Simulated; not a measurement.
## LaHg$_{2}$

```
CELL_PARAMETERS angstrom
5.15685 0.00000 0.00000
-2.57842 4.46596 0.00000
0.00000 0.00000 3.51006
ATOMIC_POSITIONS crystal
La 0.00000 0.00000 0.00000
Hg 0.66667 0.33333 0.52059
Hg 0.33333 0.66667 0.47941
```

Atom numbers follow the list: La1, Hg2, Hg3.

The cell is the one relaxed in the Materials Project (mp-1062935), not relaxed further here; entries there can be hypothetical.

No spin–orbit coupling, which matters for the heavy atoms here.

All numbers are computed: DFT, LDA, all-electron LAPW, scalar-relativistic; DFT, LDA, PAW with the program's default frozen-core files, scalar-relativistic.

For LAPW: a Γ-centred 8×8×9 k mesh, Fermi–Dirac smearing of 0.05 eV, basis error target 0.5 meV/atom, no spin polarisation. PAW takes a cutoff of 420 eV at this cell (files made with PBE, cores remade for this functional). The runs share mesh, smearing and spin set-up. Values come from LAPW unless marked.

* Largest force: 0.105 eV/Å on Hg2
* Bader charges (from the PAW run): La1 +1.27, Hg2 -0.64 e
* Pressure at this cell: -6.26 GPa
* Stress xx, yy, zz (compression positive): -7.31, -7.31, -4.16 GPa
* Löwdin charges (with 0.75 e of the cell spilling out of the atomic basis, so their sizes and signs hang on that basis): La1 -0.74, Hg2 0.75 e
* Volume per atom: 26.95 Å³

(1) Density of states at the Fermi level (0.2 eV bin): what does the calculation give?

(2) Predict this quantity. Band gap.

Answers

(1) 2.48 states/eV per cell.

(2) none: with an odd electron count and no spin polarisation the bands can't all be full, a metal in this set-up (spin order or a larger cell could open a gap).

Timing: of two timed runs behind this (inputs of 3 atoms), the shorter took 23 s of wall time and the longer 66 s, on one thread (processor not recorded). Launch command: `dft run input.yaml --threads 1 --pin off --max-ram 4096MiB --backend cpu --events-out ev --progress --plain --runs-dir out`. The program was a development build.
